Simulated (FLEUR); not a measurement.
# Sn: equation of state with RPBE

Sn:

```
Sn
1.0
     0.00000    3.23334    3.23334
     3.23334    0.00000    3.23334
     3.23334    3.23334    0.00000
Sn
2
Direct
  0.75000 0.75000 0.75000
  0.50000 0.50000 0.50000
```

This isn't the form of Sn at room conditions, which is tetragonal (white tin).

```
Program                  : FLEUR MaX-R8.1 (later development tree)
Task                     : equation of state
Functional               : RPBE
Potentials or basis      : all-electron
Basis                    : FLAPW
Kmax                     : 4.12 1/bohr
k mesh                   : 7 × 7 × 7
Occupations              : fermi-dirac, width 0.05 eV
Spin                     : no spin polarisation
Gmax                     : 12.8 1/bohr
Muffin-tin radii         : Sn 2.38 bohr
lmax                     : Sn 10
Local orbitals a species : Sn 5
```

```
Equilibrium volume : 38.25 Å³/atom (rough: see the caveat)
Bulk modulus       : 30 GPa (rough)
```

Energy against volume, from the lowest point:
| volume (Å³/atom) | energy (meV/atom) |
| --- | --- |
| 31.775 | 135.69 |
| 32.451 | 100.06 |
| 33.803 | 46.43 |
| 35.155 | 11.42 |
| 35.831 | 0.00 |

Caveat: the minimum lies near or beyond the end of the volumes run.
